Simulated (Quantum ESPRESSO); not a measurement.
Crystal: TiAu.

```
Au Ti
1.0
     2.98648    0.00000    0.00000
    -1.49324    2.58636    0.00000
     0.00000    0.00000    4.55402
Au Ti
1 1
Direct
  0.33333 0.66667 0.50000
  0.00000 0.00000 0.00000
```

Measurements of this composition are mostly on another form, of space group No. 51.

```yaml
Program: Quantum ESPRESSO 7.5
Task: single point
Functional: PBE
Potentials_or_basis: SSSP 1.3 efficiency PBE
Cutoff: 816 eV
Density_cutoff: 5987 eV
k_mesh: 10 × 10 × 6
Occupations: fermi-dirac, width 0.05 eV
Spin: no spin polarisation
```

On this cell: pressure -1.5 GPa; largest force under 0.003 eV/Å; band gap on the k mesh none (metal or under the smearing width).

The same run follows on a disturbed copy (atoms moved at random, drawn with an rms of 0.05 Å):

```
Au Ti
1.0
     2.98648    0.00000    0.00000
    -1.49324    2.58636    0.00000
     0.00000    0.00000    4.55402
Au Ti
1 1
Direct
  0.32064 0.65722 0.50385
  0.01452 0.01342 0.99395
```

**Question.** What changes?

**Answer.** The energy (extrapolated to zero smearing) moves by +6.1 meV/atom; pressure -1.3 GPa; largest force 0.302 eV/Å; band gap on the k mesh none (metal or under the smearing width).

Forces in eV/Å, atoms in the order of the input:
```
Au   0.092  0.131 -0.256
Ti  -0.092 -0.131  0.256
```

Stress tensor (GPa, compression positive):
```
-2.00 -0.67 -0.07
-0.67 -0.39 -0.12
-0.07 -0.12 -1.46
```

Of two timed runs behind this (PBE single point; inputs of 2 atoms), the shorter needed 44 s of wall time and the longer 5.9 min, on one thread of Arm Neoverse V1 or Intel Xeon 6975P-C (Granite Rapids). Launch command of the longer: `OMP_NUM_THREADS=1 pw.x -in pw.in > pw.out`. The hosts were shared with other jobs, which can slow a run.
